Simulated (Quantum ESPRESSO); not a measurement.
The system is MnAu.

```
Au Mn
1.0
     3.18872    0.00000    0.00000
     0.00000    3.18872    0.00000
     0.00000    0.00000    3.30986
Au Mn
1 1
Direct
  0.00000 0.00000 0.00000
  0.50000 0.50000 0.50000
```

The cell comes from a database or a generator and needn't be the stable form of this composition.

Base run:

```yaml
Program: Quantum ESPRESSO 7.5
Functional: PBEsol
Potentials_or_basis: GBRV 1.5 PBEsol
Cutoff: 612 eV
Density_cutoff: 4898 eV
k_mesh: 8 × 8 × 8
Occupations: fermi-dirac, width 0.05 eV
Spin: collinear spin, ferromagnetic start
Starting_moments: "[0.0, 4.0] μB"
```

Its results: band gap on the k mesh none (metal or under the smearing width); pressure -7.9 GPa; net moment 4.14 μB per cell; site moments Au +0.08; Mn +3.96 μB.

The run is repeated on the same cell with these changes: hubbard terms from none to Au d U = 6 eV, Mn d U = 6 eV. What comes out?

Band gap on the k mesh none (metal or under the smearing width); pressure 9.0 GPa; net moment 4.78 μB per cell; site moments Au +0.02; Mn +4.58 μB.

Caveats: the U is typed as a test and isn't derived for this compound (some runs).

Not every run made on this cell is shown here.

Wall time of the runs with 2 atoms in the input: PBEsol single point, 33 s; PBEsol+U single point, 34 s. They ran on 2 MPI ranks of Arm Neoverse V2. Launch command: `OMP_NUM_THREADS=1 mpirun -n 2 pw.x -nk 2 -in pw.in > pw.out`. The times give a sense of scale, and aren't a controlled comparison. The hosts were shared with other jobs, which can slow a run.
